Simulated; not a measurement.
# GaSe (R3m): further runs

The runs below take GaSe through single point, with PBEsol, PBE.

Program: an electronic-structure code. These are calculated values, not measurements. Logs are shortened: lines on timing, memory, paths and dates and some standing lists are left out, and cuts for length are marked.

### Step 1. Starting point

The structure is trigonal, space group R3m (No. 160). The conventional cell has a = 3.774 Å, b = 3.774 Å, c = 26.114 Å, α = 90.00°, β = 90.00°, γ = 120.00°. Se (site symmetry 3m) has 3 Ga at 2.47 Å as nearest neighbours. Se (site symmetry 3m) has 3 Ga at 2.47 Å as nearest neighbours. Ga (site symmetry 3m) is surrounded by 1 Ga at 2.44 Å and 3 Se at 2.47 Å. Ga (site symmetry 3m) is surrounded by 1 Ga at 2.44 Å and 3 Se at 2.47 Å.

Measurements of this composition are mostly on another form, of space group No. 187.

### Step 2. Single point, PBEsol

input.yaml

```yaml
crystal:
  lattice:
    - [1.8870902652, 1.0895120726, 8.7046986292]
    - [-1.8870902652, 1.0895120726, 8.7046986292]
    - [0.0, -2.1790241452, 8.7046986292]
  atoms:
    - { symbol: Se, position: [0.57597467, 0.57597467, 0.57597467] }
    - { symbol: Se, position: [0.75767237, 0.75767237, 0.75767237] }
    - { symbol: Ga, position: [0.95353952, 0.95353952, 0.95353952] }
    - { symbol: Ga, position: [0.04681344, 0.04681344, 0.04681344] }
hamiltonian:
  xc: pbesol
  pseudopotentials: { kind: paw }
kpoints:
  mp_grid: { grid: [8, 8, 8] }
scf:
  occupations: { method: gaussian, width: 0.1 }
output:
  forces: true
  stress: true
  eigenvalues: true
```

Potentials or basis: built-in PAW.

Started as:

```
$ dft run input.yaml --threads 2 --pin off --max-ram 5632MiB --backend cpu --events-out ev --progress --plain --runs-dir out
```

Standard output:

```text
Warning: RAYON_NUM_THREADS=2 ignored (pool sized by the plan → 2); use --threads N
basis.fft_grid_basis auto: the FFT boxes are laid along the combinations [[1, 0, -1], [0, 1, -1], [0, 0, 1]] of the cell's own vectors, 3.774, 3.774 and 8.973 Å long. The dense box has 27×27×60 points. Along the cell's own vectors, as sized, it would have 60×60×60, 4.94 times as many. Of the 6 symmetry operations that the crystal satisfies within crystal.symmetry.tolerance (time reversal apart; of a slab, those that keep its plane) the dense box along the cell's own vectors carries 6, and the one as laid loses 4 of those. basis.fft_grid_basis: typed keeps the cell's own vectors: state it where this run's energies or levels are differenced outside the engine with another run's, or held beside a run that keeps those vectors.
Engine: dft, x86_64-unknown-linux-gnu
Pseudopotentials: kind: paw
Pseudopotential: Se, paw, valence charge 16, recommended cutoff 420 eV (normal), Se.paw
Pseudopotential: Ga, paw, valence charge 13, recommended cutoff 420 eV (normal), Ga.paw
Functional definition: PBEsol
  exchange = pbesol_x
  correlation = pbesol_c
Crystal: 4 atoms, lattice volume = 107.382 Å³
Basis set: ecut = 420 eV, 2111 PW (Γ), FFT grids on a1−a3, a2−a3, a3, exchange–correlation on 54×54×120 points (8 copies of the dense FFT grid, shifted against one another)
Bands: 35, of which v1, the nominal top of the filled ones, is band 29 counted from 1 (28 counted from 0)
Symmetry: 6 space group operations
Space group: R3m (ITA 160), of the structure as read, at distance tolerance 4.8e-5 Å
k-points: 65 of 512 (time reversal used)
Non-local potential: Se, projectors of the file, l = 0: 2, l = 1: 2, l = 2: 3, l = 3: 1
Non-local potential: Ga, projectors of the file, l = 0: 2, l = 1: 2, l = 2: 3, l = 3: 1
PAW form: soft (Blöchl's): semilocal exchange-correlation on the pseudo side does not see the compensation charge
PAW frozen core: Se, regenerated for the run's functional, and the local potential with it (the file was generated under x = pbe(κ = 0.804, μ = 0.2195149727645171), c = pbe(β = 0.06672455060314922))
PAW frozen core: Ga, regenerated for the run's functional, and the local potential with it (the file was generated under x = pbe(κ = 0.804, μ = 0.2195149727645171), c = pbe(β = 0.06672455060314922))
PAW one-centre angular grid: Se, 590 points (default); XC on 64 Gauss nodes
PAW one-centre angular grid: Ga, 590 points (default); XC on 64 Gauss nodes
Initial density: superposition of atomic densities (neutral atoms: chi_scale 0, normalization atom), corrected by the library's trained network
Initial wavefunctions: pseudopotential atomic-orbital guess
Functional: x = pbesol(κ = 0.804, μ = 0.12345679012345678), c = pbesol(β = 0.046)
SCF iter   1: F=—  HF=-18337.032765 eV  |F-HF|=—  |Δ(HF+E_count)|=         —  Δρ=2.94e-3  dr2=1.27e-2  ethr=1.77e-3  ⟨swp⟩=5.5  Hψ=9011  notcnv=0
preconditioner: auto → Resta (q_TF=auto, 2.462 Å⁻¹)  ε∞=3.3  [insulator: Δε(μ)=1.251 eV  Ē_g=14.501 eV  σ=0.100 eV  W_gap=1.00  n_scr=30 (ndim 8)  ℏωp=22.1 eV  f_vac=0.184  D(μ)=0.00/eV (n_scr^D=0)  ε∞_Penn≈3.3]
SCF iter   2: F=—  HF=-18337.028621 eV  |F-HF|=—  |Δ(HF+E_count)|=   4.14e-3  Δρ=1.29e-3  dr2=1.80e-3  ethr=2.18e-5  ⟨swp⟩=2.7  Hψ=4648  notcnv=0
SCF iter   3: F=—  HF=-18337.028569 eV  |F-HF|=—  |Δ(HF+E_count)|=   5.17e-5  Δρ=5.48e-4  dr2=3.64e-4  ethr=3.10e-6  ⟨swp⟩=2.0  Hψ=2358  notcnv=0
automatic band count: iteration 3 solves 34 bands in place of 35: the levels show a gap, and the empty bands left out lie too high to hold charge; the band table lists the bands solved (type scf.n_extra_bands for more)
SCF iter   4: F=—  HF=-18337.028628 eV  |F-HF|=—  |Δ(HF+E_count)|=   5.84e-5  Δρ=9.51e-5  dr2=1.12e-5  ethr=6.28e-7  ⟨swp⟩=2.0  Hψ=2790  notcnv=0
SCF iter   5: F=—  HF=-18337.028648 eV  |F-HF|=—  |Δ(HF+E_count)|=   1.99e-5  Δρ=2.66e-5  dr2=1.02e-6  ethr=1.93e-8  ⟨swp⟩=2.0  Hψ=4090  notcnv=0
SCF iter   6: F=—  HF=-18337.028648 eV  |F-HF|=—  |Δ(HF+E_count)|=   2.04e-7  Δρ=9.86e-6  dr2=1.21e-7  ethr=1.72e-10  ⟨swp⟩=6.2  Hψ=11168  notcnv=0
SCF iter   7: F=-18337.028648 eV  HF=-18337.028648 eV  |F-HF|=5.77e-8  |Δ(HF+E_count)|=   1.31e-7  Δρ=5.42e-6  dr2=3.11e-8  ethr=1.72e-10  ⟨swp⟩=5.0  Hψ=8915  notcnv=0
SCF 1 converged in 7 iterations: F = -18337.028648 eV  dr2 = 3.11e-8
SCF converged after 7 iterations
Free energy (F): -18337.028648 eV
Harris-Foulkes:  -18337.028648 eV  (|F-HF|=5.77e-8)
Internal energy: -18337.028648 eV  (E = F + TS)
E sigma→0 (E₀):  -18337.028648 eV
Fermi energy:    6.404901 eV
--- Per-component energies (eV) ---
  E_band       = -1001.608001
  E_kinetic    = 467.721249
  E_local      = -10445.193910  (includes V_loc(G=0)·N_el)
  E_nonlocal   = -333.862617
  E_hartree    = 5003.552945
  E_xc         = -343.065357
  E_vxc        = -311.453034  (∫ρ·V_xc dr)
  E_paw        = -7634.077857  (= ΣΔE_a)
  E_vpaw       = -385.919470  (= ΣTr[D̂ρ^β])
  E_aug_tail   = -0.001401  (compensation charges beyond the density's cutoff)
  E_ewald      = -5055.844555
  E_core_change = 3.742857  (= ΣΔE_core)
  E_smearing   = -0.000000  (= −TS)
  E_closure    = -0.000000  (closes the sum)
  Σ components = -18337.028648   (vs F -18337.028648, Δ=0.00e0)
--- Forces (eV/Å), atoms counted from 1 ---
  atom   1  Se     0.00000000    -0.00000000    -0.04445712
  atom   2  Se     0.00000000    -0.00000000     0.05203758
  atom   3  Ga     0.00000000     0.00000000     0.04202821
  atom   4  Ga     0.00000000     0.00000000    -0.04961065
  max |Σ_I F_I| component: 1.99e-6 eV/Å
--- Stress (GPa, compression-positive) ---
       -0.763782       0.000000       0.000000
        0.000000      -0.763782      -0.000000
        0.000000      -0.000000      -0.115878
  P = ⅓ Tr σ = -0.5478 GPa (-5.478 kbar)
--- Band table (eV; the first three rows and the last of 65) ---
  k-point 0: bands = ["-41.6207", "-41.6207", "-41.6179", "-41.6179", "-41.5756", "-41.5756", "-41.5731", "-41.5731", "-41.5595", "-41.5571", "-9.0015", "-8.8714", "-8.8714", "-8.8095", "-8.8095", "-8.8077", "-8.8077", "-8.6622", "-8.6522", "-8.6522", "-8.0230", "-7.7373", "-0.7923", "2.2601", "4.7526", "4.7526", "4.8629", "4.8629", "4.8667", "7.6276", "8.2298", "10.0800", "10.0800", "11.4617"]
  k-point 1: bands = ["-41.6207", "-41.6206", "-41.6179", "-41.6178", "-41.5756", "-41.5756", "-41.5731", "-41.5731", "-41.5594", "-41.5571", "-9.0038", "-8.9113", "-8.8695", "-8.8574", "-8.8110", "-8.8044", "-8.8023", "-8.6860", "-8.6533", "-8.6059", "-7.8412", "-7.5792", "-0.7063", "2.1179", "3.5899", "4.0109", "4.4982", "4.6360", "5.1200", "8.3771", "8.8248", "9.6816", "10.3646", "11.0751"]
  k-point 2: bands = ["-41.6207", "-41.6203", "-41.6179", "-41.6175", "-41.5757", "-41.5756", "-41.5732", "-41.5731", "-41.5593", "-41.5569", "-9.0290", "-8.9551", "-8.9343", "-8.8672", "-8.8180", "-8.7921", "-8.7870", "-8.6963", "-8.6560", "-8.5666", "-7.3889", "-7.1724", "-0.6385", "1.2254", "2.2582", "3.4763", "3.9897", "4.1704", "5.0919", "7.9716", "8.4697", "10.3657", "10.7313", "10.7520"]
  k-point 64: bands = ["-41.6207", "-41.6207", "-41.6179", "-41.6179", "-41.5756", "-41.5756", "-41.5731", "-41.5731", "-41.5595", "-41.5571", "-9.0013", "-8.8714", "-8.8714", "-8.8094", "-8.8094", "-8.8077", "-8.8077", "-8.6649", "-8.6522", "-8.6522", "-7.9779", "-7.7858", "-0.6526", "1.7879", "4.7303", "4.7303", "4.8871", "4.8871", "5.7771", "7.0323", "8.2210", "10.0622", "10.0622", "11.4896"]
```

Run time: 6.8 s. Hardware: 2 threads of AMD EPYC 7R13 (Zen 3), shared host; peak memory 0.53 GiB.

What came out:

```
Free energy            : -18337.0286 eV
Pressure               : -0.5 GPa
Largest force          : 0.052 eV/Å
Band gap on the k mesh : 1.26 eV, direct
```

Forces in eV/Å, atoms in the order of the input:
```
Se   0.000  0.000 -0.044
Se   0.000  0.000  0.052
Ga   0.000  0.000  0.042
Ga   0.000  0.000 -0.050
```

Stress tensor (GPa, compression positive):
```
-0.76  0.00  0.00
 0.00 -0.76  0.00
 0.00  0.00 -0.12
```

Levels at points of the mesh, in eV from the valence-band top:
```
              k point  band 27  band 28  band 29  band 30  band 31  band 32
   (0.00, 0.00, 0.00)    -0.91    -0.91    -0.91     1.85     2.45     4.30
  (0.00, 0.00, -0.50)    -2.14    -2.06    -1.74     1.69     2.00     4.04
 (0.00, -0.50, -0.50)    -2.22    -2.09    -1.65     1.67     2.01     3.82
(-0.50, -0.50, -0.50)    -0.89    -0.89     0.00     1.26     2.44     4.29
```

Caveat: the PAW data sets come from PBE, with cores solved anew for the run's functional, which leaves a small shift of forces and pressure.

### Step 3. Single point, PBE

Changes to input.yaml since step 2:

```diff
@@ -11,3 +11,3 @@
 hamiltonian:
-  xc: pbesol
+  xc: pbe
   pseudopotentials: { kind: paw }
@@ -21 +21,5 @@
   eigenvalues: true
+  write_density: true
+  write_potential: true
+  elf: true
+  volumetric_format: npy
```

Potentials or basis: built-in PAW.

Started as:

```
$ dft run input.yaml --threads 2 --pin off --max-ram 5632MiB --backend cpu --events-out ev --progress --plain --runs-dir out
```

It took 10 s on 2 threads of AMD EPYC 7R13 (Zen 3), shared host; peak memory 0.54 GiB.

It converged, with:

* Free energy: -18506.5520 eV
* Pressure: 1.9 GPa
* Largest force: 0.279 eV/Å
* Band gap on the k mesh: 1.34 eV, direct

Forces in eV/Å, atoms in the order of the input:
```
Se   0.000  0.000 -0.272
Se   0.000  0.000  0.279
Ga   0.000  0.000  0.062
Ga   0.000  0.000 -0.069
```

Levels at points of the mesh, in eV from the valence-band top:
| k point | band 27 | band 28 | band 29 | band 30 | band 31 | band 32 |
| --- | --- | --- | --- | --- | --- | --- |
| (0.00, 0.00, 0.00) | -0.91 | -0.91 | -0.89 | 1.92 | 2.55 | 4.34 |
| (0.00, 0.00, -0.50) | -2.13 | -2.05 | -1.72 | 1.78 | 2.07 | 4.12 |
| (0.00, -0.50, -0.50) | -2.22 | -2.08 | -1.63 | 1.73 | 2.09 | 3.92 |
| (-0.50, -0.50, -0.50) | -0.89 | -0.89 | 0.00 | 1.34 | 2.54 | 4.32 |

A k mesh can miss the band edges. Expect the measured gap to be larger: semilocal functionals such as PBE lack the derivative discontinuity.
